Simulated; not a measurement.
Level of theory: DFT PBE, scalar-relativistic, plane waves, PAW. Settings: cutoff 420 eV, Γ-centred meshes spaced at most about 0.3 Å⁻¹, and about 0.25 Å⁻¹ or finer for metals (2π included), Gaussian smearing. No spin polarisation.

All energies are static (0 K, no zero-point motion).

Question: Order these relaxed structures of BiSb by energy, lowest first, with the energy over the lowest of them.
A.

Space group R3m:H (No. 160). a = 4.485 Å, b = 4.485 Å, c = 11.868 Å, α = 90.00°, β = 90.00°, γ = 120.00°
```json
{"atom": "Sb", "site": "3a", "symmetry": "3m", "x": "0.0000", "y": "0.0000", "z": "0.2331"}
{"atom": "Bi", "site": "3a", "symmetry": "3m", "x": "0.6667", "y": "0.3333", "z": "0.1003"}
```

B.

Space group Pm-3m (No. 221). a = 3.889 Å, b = 3.889 Å, c = 3.889 Å, α = 90.00°, β = 90.00°, γ = 90.00°
| atom | site | symmetry | x | y | z |
| --- | --- | --- | --- | --- | --- |
| Sb | 1a | m-3m | 0.0000 | 0.0000 | 0.0000 |
| Bi | 1b | m-3m | 0.5000 | 0.5000 | 0.5000 |

Answer: A (0 meV/atom), B (184 meV/atom). Forms: A R3m; B caesium chloride type, Pm-3m. Counting Sb atoms around Bi (those within 1.25 times the shortest such distance or 1.15 times the sum of covalent radii; a plus sign parts nearer from farther groups): A has Bi 3+3; B has Bi 8. Origin: A, reached from a Materials Project cell; B, invented.

These runs have no spin–orbit coupling, which can matter for Bi and Sb. Cells relaxed within their symmetry can be saddle points. Some types were kept out of the candidates beforehand, so the set may lack a known form.
